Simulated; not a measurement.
Theory: DFT PBE, scalar-relativistic, plane waves, PAW. All cells share a 420 eV cutoff and Γ-centred k meshes spaced at most about 0.3 Å⁻¹ (about 0.25 or finer for metals, 2π included). No spin polarisation.

All energies are static (0 K, no zero-point motion).

Two relaxed structures of Ti₃B₄:

1. Space group Immm (No. 71), orthorhombic, a = 3.039 Å, b = 3.261 Å, c = 13.747 Å. Ti on a site of symmetry mm2 has 6 B at 2.33–2.35 Å, 1 B at 2.52 Å and 6 Ti at 2.85–2.96 Å; around Ti on a site of symmetry mmm lie 12 B at 2.40–2.44 Å; around B on its first site lie 2 B at 1.78 Å and 7 Ti at 2.35–2.52 Å; B on its second site has 3 B at 1.77–1.78 Å and 6 Ti at 2.33–2.40 Å.

2. Space group Pm-3m (No. 221), cubic, a = 4.504 Å. Around Ti lie 6 B at 2.25 Å; B on a site of symmetry m-3m has 6 Ti at 2.25 Å; B on a site of symmetry 4/mmm is surrounded by 4 Ti at 2.25 Å.

Question: Which would you expect to be lower, and how large is the difference?

Answer: Cell 1 is lower, by 1.38 eV/atom. Cell 1 has space group Immm (No. 71), 9.7 Å³/atom and no gap on its mesh; cell 2 has space group Pm-3m (No. 221), 13.0 Å³/atom and no gap. Counting B atoms around Ti (those within 1.25 times the shortest such distance or 1.15 times the sum of covalent radii; a slash parts the counts of unlike sites), cell 1 has Ti 7/12 and cell 2 has Ti 6. Cell 1 holds B–B chains (shortest 1.77 Å); in cell 2 the shortest B–B distance is 3.18 Å. The denser one is the lower, and pressure would at first widen the difference. Origin: cell 1, reached from a Materials Project cell; cell 2, invented. Shaken at random and relaxed again, cell 2 falls into a cell with space group Cm (No. 8), 0.60 eV/atom lower, so it is a saddle point or a shallow minimum.

Cells without such a test can be saddle points.
